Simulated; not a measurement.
**CsS: short molecular dynamics at 200 K**

These are results of DFT PBEsol, scalar-relativistic, plane waves, PAW, not measurements. Cutoff 420 eV, shifted (0.5, 0.5, 0.5 steps) 2×2×2 k-points, Fermi–Dirac smearing of 0.02 eV. The mesh is coarse. No spin polarisation.

16 atoms, starting at 1.00 times the perfect crystal's volume (space group Immm, the cell as given, not relaxed at this level); Langevin thermostat at 200 K (friction 0.02 fs⁻¹), fixed cell; 32 steps of 6 fs. The run is short and not equilibrated. The time step is on the long side.

First frame:

```yaml
crystal:
  lattice:
    - [5.23200, 6.99200, 0.00000]
    - [5.23200, -6.99200, 0.00000]
    - [0.00000, 0.00000, -9.61500]
  atoms:
    - { symbol: Cs, position: [0.25000, 0.25000, 0.21870] }
    - { symbol: Cs, position: [0.25000, 0.75000, 0.71870] }
    - { symbol: Cs, position: [0.75000, 0.75000, 0.21870] }
    - { symbol: Cs, position: [0.75000, 0.25000, 0.71870] }
    - { symbol: Cs, position: [0.25000, 0.75000, 0.28130] }
    - { symbol: Cs, position: [0.25000, 0.25000, 0.78130] }
    - { symbol: Cs, position: [0.75000, 0.25000, 0.28130] }
    - { symbol: Cs, position: [0.75000, 0.75000, 0.78130] }
    - { symbol: S, position: [0.42475, 0.07525, 0.50000] }
    - { symbol: S, position: [0.42475, 0.57525, 0.00000] }
    - { symbol: S, position: [0.92475, 0.57525, 0.50000] }
    - { symbol: S, position: [0.92475, 0.07525, 0.00000] }
    - { symbol: S, position: [0.07525, 0.42475, 0.50000] }
    - { symbol: S, position: [0.07525, 0.92475, 0.00000] }
    - { symbol: S, position: [0.57525, 0.92475, 0.50000] }
    - { symbol: S, position: [0.57525, 0.42475, 0.00000] }
```

```yaml
Mean_temperature_over_the_second_half: 186 K
Mean_pressure_over_the_second_half_kinetic_part_included: -0.6 GPa
Mean_potential_energy_above_the_perfect_crystal_as_given_at_volume_ratio_1;_besides_heat_the_difference_comes_from_the_crystal's_own_forces_of_up_to_0.19_eV/Å_and_pressure_of_-0.9_GPa;_its_own_run_had_another_smearing_without_effect_beside_its_gap: 15 meV/atom
Mean-square_drift_of_Cs_from_first_to_last_step_mean_shift_of_all_atoms_removed: 0.04 Å²
Mean-square_drift_of_S_from_first_to_last_step_mean_shift_of_all_atoms_removed: 0.03 Å²
```

Pair distribution functions g(r), second half of the run, up to half the cell's height:

| r (Å) | Cs-Cs | Cs-S | S-S |
| --- | --- | --- | --- |
| 1.95 | 0.0 | 0.0 | 0.0 |
| 2.05 | 0.0 | 0.0 | 3.7 |
| 2.15 | 0.0 | 0.0 | 11.8 |
| 2.25 | 0.0 | 0.0 | 0.0 |
| 2.35 | 0.0 | 0.0 | 0.0 |
| 2.45 | 0.0 | 0.0 | 0.0 |
| 2.55 | 0.0 | 0.0 | 0.0 |
| 2.65 | 0.0 | 0.0 | 0.0 |
| 2.75 | 0.0 | 0.0 | 0.0 |
| 2.85 | 0.0 | 0.0 | 0.0 |
| 2.95 | 0.0 | 0.0 | 0.0 |
| 3.05 | 0.0 | 0.0 | 0.0 |
| 3.15 | 0.0 | 0.0 | 0.0 |
| 3.25 | 0.0 | 1.7 | 0.0 |
| 3.35 | 0.0 | 4.5 | 0.0 |
| 3.45 | 0.0 | 9.3 | 0.0 |
| 3.55 | 0.0 | 6.8 | 0.0 |
| 3.65 | 0.0 | 5.4 | 0.0 |
| 3.75 | 0.0 | 3.4 | 0.0 |
| 3.85 | 0.0 | 1.9 | 0.0 |
| 3.95 | 1.5 | 0.5 | 0.0 |
| 4.05 | 2.2 | 0.1 | 0.0 |

Along the run (potential energy from its first value; pressure with the kinetic part):

| t (fs) | T (K) | ΔE_pot (meV/atom) | P (GPa) |
| --- | --- | --- | --- |
| 0.0 | 188 | 0.0 | -0.8 |
| 6.0 | 180 | 1.3 | -0.7 |
| 12.0 | 157 | 3.9 | -0.6 |
| 18.0 | 145 | 6.2 | -0.5 |
| 24.0 | 161 | 5.5 | -0.5 |
| 30.0 | 166 | 3.7 | -0.7 |
| 36.0 | 144 | 3.4 | -0.9 |
| 42.0 | 149 | 5.3 | -1.0 |
| 48.0 | 134 | 7.5 | -1.1 |
| 54.0 | 142 | 8.5 | -1.0 |
| 60.0 | 158 | 8.8 | -0.9 |
| 66.0 | 143 | 8.8 | -0.9 |
| 72.0 | 122 | 8.5 | -0.7 |
| 78.0 | 165 | 8.5 | -0.6 |
| 84.0 | 150 | 10.2 | -0.5 |
| 90.0 | 153 | 11.6 | -0.5 |
| 96.0 | 179 | 10.9 | -0.6 |
| 102.0 | 222 | 10.6 | -0.7 |
| 108.0 | 195 | 11.1 | -0.8 |
| 114.0 | 214 | 12.1 | -0.9 |
| 120.0 | 212 | 13.3 | -0.9 |
| 126.0 | 186 | 14.5 | -0.9 |
| 132.0 | 176 | 15.8 | -0.8 |
| 138.0 | 186 | 17.2 | -0.6 |
| 144.0 | 203 | 18.2 | -0.5 |
| 150.0 | 233 | 18.0 | -0.5 |
| 156.0 | 178 | 16.9 | -0.5 |
| 162.0 | 200 | 16.2 | -0.5 |
| 168.0 | 164 | 16.7 | -0.4 |
| 174.0 | 176 | 17.0 | -0.4 |
| 180.0 | 154 | 17.2 | -0.4 |
| 186.0 | 140 | 17.6 | -0.4 |
| 192.0 | 137 | 17.7 | -0.5 |

Wall time of the runs with 16 atoms in the input: PBEsol single point, 3 s; PBEsol dynamics run, 76 s. They ran on 4 threads (processor not recorded). Launch command: `dft run input.yaml --threads 4 --pin off --max-ram 5120MiB --backend cpu --events-out ev --progress --plain --runs-dir out`. Each time covers all that its run computed. The program was a development build.
